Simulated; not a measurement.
Input of a run:

Contents of input.yaml:

```yaml
crystal:
  lattice:
    - [3.16, 0.0, 0.0]
    - [0.0, 3.16, 0.0]
    - [0.0, 0.0, 3.16]
  atoms:
    - { symbol: Pd, position: [0.5, 0.5, 0.5] }
    - { symbol: Mg, position: [0.0, 0.0, 0.0] }
kpoints:
  mp_grid: { grid: [8, 8, 8] }
scf:
  occupations: { method: gaussian, width: 0.02 }
hamiltonian:
  xc: pbe
  pseudopotentials: { kind: all_electron, lapw: { basis_error: 0.001 } }
output:
  forces: true
  stress: true
  eigenvalues: true
```

Potentials or basis: all-electron LAPW, scalar-relativistic.

The run is started by

```bash
$ dft run input.yaml --threads 1 --pin off --max-ram 3072MiB --backend cpu --events-out ev --progress --plain --runs-dir out
```

Q: Estimate the pressure.

A: 2.7 GPa.

Q: Predict the band gap on the k mesh.

A: None (metal or under the smearing width).

Time and hardware: the PBE single point behind this (2 atoms in its input) took 6.1 s of wall time on one thread of Arm Neoverse V1, with a peak memory of 0.27 GiB. The host was shared with other jobs. The program was a development build.
